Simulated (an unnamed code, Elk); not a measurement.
Deep levels in Mg2Si

```
Mg Si
1.0
     0.00000    3.19500    3.19500
     3.19500    0.00000    3.19500
     3.19500    3.19500    0.00000
Mg Si
2 1
Direct
  0.25000 0.25000 0.25000
  0.75000 0.75000 0.75000
  0.00000 0.00000 0.00000
```

Atom numbers follow the list: Mg1, Mg2, Si3.

Conventional cell: a = 6.390 Å, b = 6.390 Å, c = 6.390 Å, α = 90.00°, β = 90.00°, γ = 90.00°. Mg (atom 1) has 4 Si at 2.77 Å as nearest neighbours. Si (atom 3) is surrounded by 8 Mg at 2.77 Å.

The cell is COD entry 9009039, as deposited and not checked against the literature; nothing was relaxed. It differs from other determinations.

These are results of DFT, PBE, all-electron APW+lo, Dirac cores, scalar-relativistic bands (Elk 11.2.3 with local patches), not measurements.

Numerical set-up: a Γ-centred 9×9×9 k mesh, Fermi–Dirac smearing of 0.0544 eV, R·Kmax = 8 on the mean sphere radius, lmax = 10, no spin polarisation; local orbitals for empty d or f shells were added to the species files; the unnamed code's LAPW agrees with Elk's plain run of this crystal within 0.15 eV in the gap (where the two part, Elk's levels and gaps are left out).

Levels are Kohn–Sham eigenvalues in eV below the valence-band top. Cores are solved by the Dirac equation on point nuclei, without Breit or QED terms; the bands are scalar-relativistic. These are initial-state values: measured binding energies are usually larger (except deep s levels of the heaviest atoms), while splittings and shifts carry over better.

Mg1 (sphere radius 2.20 bohr, 10.47 e inside): 1s 1255.62
Si3 (sphere radius 2.20 bohr, 12.22 e inside): 1s 1779.31, 2s 133.24, 2p1/2 89.70, 2p3/2 89.06

Shifts from these values (positive: deeper below the valence-band top) under changes of the run:

```csv
change,Mg1 1s (eV),Si3 1s (eV),Si3 2p3/2 (eV)
volume scaled by 0.94,-0.17,-0.17,-0.12
volume scaled by 0.98,-0.06,-0.06,-0.04
volume scaled by 1.01,+0.03,+0.03,+0.02
volume scaled by 1.04,+0.11,+0.11,+0.08
volume scaled by 0.96,-0.11,-0.11,-0.08
volume scaled by 0.99,-0.03,-0.03,-0.02
volume scaled by 1.02,+0.05,+0.05,+0.04
volume scaled by 1.06,+0.16,+0.16,+0.12
```

Wall times with 3 atoms in the input: unnamed code, 16 s, on one thread. The times give a sense of scale. The hosts were shared, so the times are rough. The unnamed code was a development build.
